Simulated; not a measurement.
What moves the pressure of LiPd?

```yaml
crystal:
  lattice:
    - [2.76700, 0.00000, 0.00000]
    - [-1.38350, 2.39629, 0.00000]
    - [0.00000, 0.00000, 4.14900]
  atoms:
    - { symbol: Li, position: [0.66667, 0.33333, 0.00000] }
    - { symbol: Pd, position: [0.00000, 0.00000, 0.50000] }
```

Atoms are numbered in the order listed.

The cell is COD entry 1540314, as deposited and not checked against the literature; nothing was relaxed.

Spin polarisation is left out, and whether a magnetic state lies lower isn't shown here.

Computed with DFT, PBE, all-electron LAPW, scalar-relativistic.

Numerical set-up: a Γ-centred 14×14×8 k mesh, Fermi–Dirac smearing of 0.05 eV, basis error target 1 meV/atom, no spin polarisation.

In this reference run the pressure is 2.3 GPa (positive in compression). Each change below is made alone, on the same k mesh, with fractional coordinates held unless an atom is moved; x, y and z are the Cartesian axes.

Order the changes by the shift of the pressure, most negative first.
A. volume scaled by 1.02
B. functional pbesol
C. spin-orbit coupling on
D. functional lda
E. no relativity
F. functional r2scan

D (-7.9 GPa), B (-4.2 GPa), F (-2.4 GPa), A (-1.8 GPa), C (0.0 GPa), E (+4.7 GPa).

Cost: 7 timed runs behind this (inputs of 2 atoms) took 51 s to 4.7 min of wall time each (median 61 s), on one thread (processor not recorded). The program was a development build.
